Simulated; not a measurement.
CaSi2 under changes of volume

One of the cells (22.250 Å³/atom); the others are scaled copies at fixed shape and fractional positions:

```
Ca Si
1.0
     3.85000    0.00000    0.00000
    -1.92500    3.33420    0.00000
     0.00000    0.00000    5.20000
Ca Si
1 2
Direct
  0.00000 0.00000 0.00000
  0.66667 0.33333 0.60000
  0.33333 0.66667 0.40000
```

Measurements of this composition are mostly on another form, of space group No. 166.

```yaml
Program: an electronic-structure code
Functional: PBE-LYP
Potentials_or_basis: all-electron LAPW, scalar-relativistic
Cutoff: 192 eV (chosen from the basis error)
Basis_error_allowed: 0.001 eV/atom
k_mesh: 8 × 8 × 5
Occupations: gaussian, width 0.01 eV
Spin: collinear spin, ferromagnetic start
Starting_moments: "[0.5, 0.0, 0.0] μB"
```

```tsv
volume (Å³/atom)	energy over the lowest point (meV/atom)	pressure (GPa)	largest force (eV/Å)
20.915	?	?	?
21.360	15.54	3.9	0.688
21.805	6.68	2.5	0.710
22.250	1.65	1.2	0.717
22.695	0.00	0.0	0.730
23.140	1.47	-1.1	0.744
23.585	5.77	-2.0	0.744
```

Task: What does the run at 20.915 Å³/atom give?

Result: Energy over the lowest point 28.63 meV/atom; pressure 5.5 GPa; largest force 0.662 eV/Å.

Worked out: A Birch-Murnaghan fit of order 3 (a polynomial in V^(-2/3)) to the other rows has its minimum at 22.70 Å³/atom with B0 = V·E''(V) = 57 GPa and B' = 4.0 at fixed shape and positions, which overstates the stiffness. It gives 28.56 meV/atom at 20.915 Å³/atom, against the run's 28.63, and -dE/dV = 5.5 GPa, against 5.5.

Energies are extrapolated to zero smearing.

Caveats: the starting moments weren't kept.

The runs don't all hold the same shells in valence.

Timing: 7 timed runs behind this (PBE-LYP single point; inputs of 3 atoms) took 25 to 29 s of wall time each (median 28 s), on 2 threads of Intel Xeon at 2.7 GHz. Launch command: `dft run input.yaml --threads 2 --pin off --max-ram 6144MiB --backend cpu --events-out ev --progress --plain --runs-dir out`. The hosts were shared with other jobs. The program was a development build.
